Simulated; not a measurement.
**One run on MnI2 (P-3m1): total moment held at 1.25 μB**

All numbers below come from DFT, LDA, all-electron PAW with datasets made for the crystal, scalar-relativistic.

Command: `dft run input.yaml --threads 2 --pin off --max-ram 6144MiB --backend cpu --events-out ev --progress --plain --runs-dir out`

```yaml
crystal:
  lattice:
    - [4.16, 0.0, 0.0]
    - [-2.08, 3.6026656797, 0.0]
    - [0.0, 0.0, 6.82]
  atoms:
    - { symbol: Mn, position: [0.0, 0.0, 0.0], spin: 1.25 }
    - { symbol: I, position: [0.3333333333, 0.6666666667, 0.25] }
    - { symbol: I, position: [0.6666666667, 0.3333333333, 0.75] }
magnetization:
  spin_polarized: true
  initial_magnetization: 1.25
  spin_locking: { lock_magnetization: hard }
kpoints:
  mp_grid: { grid: [9, 9, 5] }
scf:
  occupations: { method: fermi_dirac, width: 0.05 }
  lower_state_search: "off"
hamiltonian:
  xc: lda
  pseudopotentials: { kind: all_electron, datasets: crystal }
output:
  forces: true
  stress: true
  eigenvalues: false
```

The program prints:

```
settings of this run that can trade accuracy for cost: output.eigenvalues: false. Do not mix this run's numbers with those of runs without the same settings; the input reference describes each key
hamiltonian.pseudopotentials.datasets: crystal makes datasets for this crystal and solves the spheres of its atoms anew in each pass: cutoff 260.0 eV, the density's 1040.0 eV; for an error of 0.50 meV an atom under PBE, 1.5 meV for the cell; an energy difference from a run of another recipe may be off by several times the error for the cell, under r2SCAN by more, where some 0.1 meV an atom stays a …
Engine: dft
Pseudopotentials: kind: all_electron
Pseudopotential: Mn, paw, valence charge 15, recommended cutoff 260 eV (normal), crystal/all_electron/lda/scalar/gaussian/Mn, Koelling and Harmon's equation, gaussian nucleus
Pseudopotential: I, paw, valence charge 17, recommended cutoff 260 eV (normal), crystal/all_electron/lda/scalar/gaussian/I, Koelling and Harmon's equation, gaussian nucleus
Functional definition: SPW92
  exchange = slater_x
  correlation = pw_c
Crystal: 3 atoms, lattice volume = 102.212 Å³
Basis set: ecut = 260 eV, 989 PW (Γ)
Bands: 31, of which v1, the nominal top of the filled ones, is band 25 counted from 1 (24 counted from 0)
Symmetry: 12 space group operations
Space group: P-3m1 (ITA 164), of the structure as read, at distance tolerance 4.7e-5 Å
Magnetic group: BNS 164.85 (UNI 1315), of the structure as read, at distance tolerance 4.7e-5 Å
k-points: 50 of 405
Non-local potential: Mn, projectors of the file, l = 0: 3, l = 1: 2, l = 2: 2
Non-local potential: I, projectors of the file, l = 0: 1, l = 1: 1, l = 2: 2
PAW form: soft (Blöchl's): semilocal exchange-correlation on the pseudo side does not see the compensation charge
PAW one-centre angular grid: Mn, 590 points (default); XC on its mesh's 1939 points in the sphere
PAW one-centre angular grid: I, 590 points (default); XC on its mesh's 1859 points in the sphere
Initial density: superposition of atomic densities (chi_scale 0.1, normalization cell, long waves kept (reshape's long-wave potential 0.13 eV rms))
Starting moments: Σ|m| = 1.25 μB on 1 of 3 sites
Initial wavefunctions: pseudopotential atomic-orbital guess
Functional: x = slater, c = lda
iter 1 solved again at ethr=5.73e-2 eV; its pass at ethr=1.00e-1 eV (dr2=2.81e1 eV) is discarded
SCF iter   1: F=—  HF=-418441.276429 eV  |F-HF|=—  |Δ(HF+E_count)|=         —  Δρ=5.09e-2 (↑5.09e-2 ↓4.85e-2)  dr2=2.84e1  dr2_m=3.61e-3  M=1.250 μB ∫|m|=1.312 μB  β_m=0.30  ethr=5.73e-2  ⟨swp⟩=2.0  Hψ=15125  notcnv=0
preconditioner: auto → Kerker (q_TF=auto, 2.414 Å⁻¹)  [metal: Δε(μ)=0.009 eV  Ē_g=7.683 eV  σ=0.050 eV  W_gap=0.04  n_scr=22 (ndim 8)  ℏωp=16.8 eV  f_vac=0.076  D(μ)=6.85/eV (n_scr^D=66)]
spin=Collinear: Kerker preconditioning applied to the charge; magnetization (m = ρ↑ − ρ↓) channel mixes plain (no charge-response kernel on spin).
[...]
iter 18 solved again at ethr=1.26e-8 eV; its pass at ethr=1.26e-7 eV (dr2=6.16e-6 eV) is discarded
SCF iter  18: F=—  HF=-418438.976706 eV  |F-HF|=—  |Δ(HF+E_count)|=   9.52e-6  Δρ=3.52e-5 (↑2.60e-5 ↓3.52e-5)  dr2=5.97e-6  dr2_m=1.20e-7  M=1.250 μB ∫|m|=1.661 μB  β_m=0.84  ethr=1.26e-8  ⟨swp⟩=2.1  Hψ=11930  notcnv=0  defer=7
SCF iter  19: F=—  HF=-418438.976705 eV  |F-HF|=—  |Δ(HF+E_count)|=   1.30e-6  Δρ=1.99e-5 (↑1.99e-5 ↓1.44e-5)  dr2=2.97e-6  dr2_m=2.43e-8  M=1.250 μB ∫|m|=1.661 μB  β_m=0.80  ethr=1.22e-8  ⟨swp⟩=3.0  Hψ=5940  notcnv=0  defer=1
SCF iter  20: F=-418438.976705 eV  HF=-418438.976705 eV  |F-HF|=4.13e-8  |Δ(HF+E_count)|=   2.54e-7  Δρ=3.06e-6 (↑3.06e-6 ↓2.97e-6)  dr2=8.28e-8  dr2_m=4.16e-10  M=1.250 μB ∫|m|=1.661 μB  ethr=6.06e-9  ⟨swp⟩=3.0  Hψ=6011  notcnv=0  defer=1
SCF 1 converged in 20 iterations: F = -418438.976705 eV  dr2 = 8.28e-8
  Residual-converged pass: ⟨swp⟩=4.0  Hψ=6946  notcnv=0  max |occ|·‖R‖ = 6.4e-6 eV (tolerance 6.5e-6 eV)  dr2=7.86e-8  dr2_m=4.54e-10  dr2_onsite=5.32e-8  max |Δocc| = 4.9e-9
  greatest PAW one-centre occupation: 1.004 electrons in one spin orbital (limit 2), on the Mn atom at site 0 (counted from 0), in its partial waves of l = 1
[...]
Free energy (F): -418438.976705 eV
Harris-Foulkes:  -418438.976706 eV  (|F-HF|=4.13e-8)
Internal energy: -418438.928341 eV  (E = F + TS)
E sigma→0 (E₀):  -418438.952523 eV
Entropy (-TS):   -0.048365 eV (-16.122 meV/atom)
Past the cutoff: the bands carry plane waves up to 1.75 times it, of which those up to 1.5 times it add -0.000238 eV an atom, each by itself; the spheres take 0.000315 eV an atom off the energy for waves past 1.75 times it
By the cutoff:   a pressure is off by up to 0.006 GPa (1.2 times the spheres' own share and the shells' term, over an atom's volume, and 0.004 GPa: a bound that held against runs at twice the plane waves)
Past the cutoffs: a stress includes 0.0005 GPa for waves and charges beyond them, in addition to the slope of what the spheres take
In the spheres:  the bands' charges fall short by 7.9e-6 e at most (sound up to 1e-3)
Fermi energy:    8.228472 (↑ 7.941888, ↓ 8.515055) eV
--- Per-component energies (eV) ---
  E_band       = -1046.702819
  E_kinetic    = 360.212446
  E_local      = -5512.346300  (includes V_loc(G=0)·N_el)
  E_nonlocal   = -985.700653
  E_hartree    = 2612.609354
  E_xc         = -223.940471
  E_vxc        = -289.600642  (∫ρ·V_xc dr)
  E_paw        = -424205.340235  (= ΣΔE_a)
  E_vpaw       = -14149.009053  (= ΣTr[D̂ρ^β])
  E_ewald      = -4788.932487
  E_smearing   = -0.048365  (= −TS)
  E_closure    = 14304.510006  (closes the sum)
  Σ components = -418438.976705   (vs F -418438.976705, Δ=0.00e0)
  The terms above E_closure are by the made datasets' own strengths, without shells solved beside the bands.
--- Forces (eV/Å), atoms counted from 1 ---
  atom   1  Mn     0.00000000     0.00000000     0.00000000
  atom   2  I     -0.00000000     0.00000000    -1.65540857
  atom   3  I      0.00000000    -0.00000000     1.65540857
  max |Σ_I F_I| component: 4.44e-16 eV/Å
--- Stress (GPa, compression-positive) ---
       -9.642889       0.000000      -0.000000
       -0.000000      -9.642889      -0.000000
       -0.000000       0.000000      -9.900608
  P = ⅓ Tr σ = -9.7288 GPa (-97.288 kbar)
settings of this run that can trade accuracy for cost: output.eigenvalues: false. Do not mix this run's numbers with those of runs without the same settings; the input reference describes each key
```

Site moments (μB): Mn1 1.37, I2 -0.06, I3 -0.06. Cell moment 1.25 μB.

The magnetic group in the log treats spin as a scalar label, without spin–orbit coupling.

The runs typed with the search for lower states off end where their start leads. Spin–orbit coupling is left out although heavy atoms are present. None of this fixes the real material's magnetic order: only patterns that fit the cell were computed, at zero temperature, with a functional that can overstate moments.

It took 13 s on 2 threads of Intel(R) Xeon(R) Platinum 8488C (Sapphire Rapids) (shared host), peak memory 0.88 GiB.
